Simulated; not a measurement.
**SnO as a host for H**

Theory: DFT r2SCAN, scalar-relativistic, plane waves, PAW.

Plane waves to 500 eV, a k mesh through Γ of 8×6×8 on the computed 4-atom cell and Gaussian smearing (0.02 eV); no spin polarisation for the host; each changed cell takes a mesh and smearing chosen by its own gap and starts from the host's moments or customary ones, or runs without spin. Cells and atoms are relaxed to the nearest stationary point that keeps the symmetry of their start (forces under 0.02 to 0.04 eV/Å, stress under 0.1 to 0.2 GPa); energies are at zero smearing, without zero-point or thermal terms.

Relaxed host (gap on the mesh 0.36 eV):

```xyz
4
Lattice="3.8069 0.0000 0.0000 0.0000 4.9348 0.0000 0.0000 0.0000 3.8086" Properties=species:S:1:pos:R:3 pbc="T T T"
Sn    0.0000    1.1473    1.4286
Sn    1.9034    3.7874   -0.4757
O     0.0000    4.9352    3.3321
O     1.9034   -0.0005    1.4278
```

Cases: (1) 2 H in a 1×1×1 repeat of the cell, at (0.000 0.722 0.375), (0.500 0.278 0.875) in fractions of that repeat, 2.35 Å from the nearest atom of the relaxed host.

Q: Give the energy per H taken from half an H2 molecule (negative: uptake is favourable), the swelling and the final surroundings.

A:
| case | formula | energy per H (eV) | ΔV (%) | principal strains (%) | nearest host atoms of the first H | gap (eV) |
| --- | --- | --- | --- | --- | --- | --- |
| 1 | SnHO | 0.89 | +12.6 | +19.6 +4.4 -9.8 | 2 (Sn) from 1.97 Å | 0 |

Each ion keeps what symmetry its start has, so a lower place off a symmetric site can be missed, above all for H.

Relaxed structure of case 1:

```yaml
crystal:
  lattice:
    - [3.43341, 0.00000, 0.00000]
    - [0.00000, 5.90335, 0.00000]
    - [0.00000, 0.00000, 3.97563]
  atoms:
    - { symbol: Sn, position: [0.00000, 0.20264, 0.54171] }
    - { symbol: Sn, position: [0.50000, 0.79736, 0.04171] }
    - { symbol: O, position: [0.00000, 0.06107, 0.04171] }
    - { symbol: O, position: [0.50000, 0.93893, 0.54171] }
    - { symbol: H, position: [0.00000, 0.63350, 0.04169] }
    - { symbol: H, position: [0.50000, 0.36650, 0.54169] }
```

Each cell of SnHO holds layers, and where no dispersion correction was added their binding is poorly described.

Cost: 2 runs of about 7.7 core-minutes in all, on Intel Xeon 6975P-C (Granite Rapids) (shared hosts).